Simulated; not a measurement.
**NbP: the effect of functional**

NbP:

```
CELL_PARAMETERS angstrom
-1.67492 1.67492 5.74011
1.67492 -1.67492 5.74011
1.67492 1.67492 -5.74011
ATOMIC_POSITIONS crystal
Nb 0.24988 0.74988 0.50000
Nb 0.49988 0.49988 0.00000
P 0.83275 0.33275 0.50000
P 0.08275 0.08275 0.00000
```

The cell is a database's computed one.

Alike in all runs:

| Property | Result |
| --- | --- |
| Program | unnamed code |
| Task | band structure |
| Potentials or basis | all-electron LAPW, scalar-relativistic |
| Cutoff | 207 eV (chosen from the basis error) |
| Basis error allowed | 0.002 eV/atom |
| k mesh | 11 × 11 × 11 |
| Occupations | fermi-dirac, width 0.05 eV |
| Spin | no spin polarisation |

| functional | pressure (GPa) |
| --- | --- |
| PBEsol | -6.4 |
| LDA | -9.3 |
| r2SCAN | -1.7 |
| PBE | ? |

**Question.** What does the run with functional PBE give?

**Answer.** Pressure -1.1 GPa.

Timing: 4 timed runs behind this (inputs of 4 atoms) needed 68 to 74 s of wall time each, on 2 threads of Arm Neoverse V2. The hosts were shared, so the times are rough. The program was a development build.
